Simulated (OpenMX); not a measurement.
Crystal: ZrO2.

```
CELL_PARAMETERS angstrom
5.26000 0.00000 0.00000
0.00000 5.06800 0.00000
0.00000 0.00000 5.07700
ATOMIC_POSITIONS crystal
Zr 0.53000 0.73300 0.25000
Zr 0.47000 0.26700 0.75000
Zr 0.03000 0.26700 0.25000
Zr 0.97000 0.73300 0.75000
O 0.72900 0.46300 0.50000
O 0.27100 0.53700 0.00000
O 0.22900 0.53700 0.50000
O 0.77100 0.46300 0.00000
O 0.86100 0.93200 0.39400
O 0.13900 0.06800 0.89400
O 0.36100 0.06800 0.39400
O 0.63900 0.93200 0.89400
```

Measurements of this composition are mostly on another form, of space group No. 14.

- Program: OpenMX 3.8.5
- Task: single point
- Functional: PBE
- Potentials or basis: OpenMX 2013 PBE set, Zr7.0-s3p2d2, O6.0-s2p2d1, grid cutoff 400 Ry
- k mesh: 5 × 5 × 5
- Occupations: fermi-dirac, width 0.05 eV
- Spin: no spin polarisation

On this cell: pressure 10.6 GPa; largest force 0.283 eV/Å; band gap on the k mesh 3.56 eV, indirect (least direct gap 3.72 eV).

The same run follows on a disturbed copy (atoms moved at random, drawn with an rms of 0.05 Å):

```xyz
12
Lattice="5.2600 0.0000 0.0000 0.0000 5.0680 0.0000 0.0000 0.0000 5.0770" Properties=species:S:1:pos:R:3 pbc="T T T"
Zr    2.7838    3.6928    1.2670
Zr    2.4398    1.3536    3.8341
Zr    0.1279    1.2965    1.3039
Zr    5.1464    3.6852    3.8257
O     3.8267    2.3988    2.4967
O     1.4565    2.7306    0.0136
O     1.2308    2.6883    2.5725
O     4.0728    2.3805    0.0005
O     4.5847    4.7189    2.0415
O     0.7470    0.4331    4.5748
O     1.8897    0.3415    2.0139
O     3.3426    4.7617    4.5261
```

Question: What changes?

Answer: The energy moves by +20.7 meV/atom; pressure 11.9 GPa; largest force 1.863 eV/Å; band gap on the k mesh 3.55 eV, indirect (least direct gap 3.78 eV).

Forces in eV/Å, atoms in the order of the input:
```
Zr   0.031  0.912  0.222
Zr   1.111  0.129 -0.322
Zr   0.315  0.894 -0.004
Zr  -0.345  0.804  0.244
O    0.375 -0.676  0.830
O   -0.580  0.434  0.121
O   -0.458  0.269 -0.463
O   -0.084 -0.158 -0.308
O   -0.421 -0.271 -0.186
O   -1.089 -1.432 -0.481
O    0.611 -0.293 -0.004
O    0.536 -0.614  0.341
```

Caveats: an odd mesh through Γ misses points on the zone boundary, where band edges often lie; the basis of atomic orbitals isn't converged, which shifts pressures, moduli and gaps.

Run times: two timed runs behind this (PBE single point; inputs of 12 atoms) took 9 min of wall time each, on one thread of Intel Xeon 6975P-C (Granite Rapids). Launch command: `openmx ZrO2.dat -nt 1 > ZrO2.std`. The hosts were shared with other jobs.
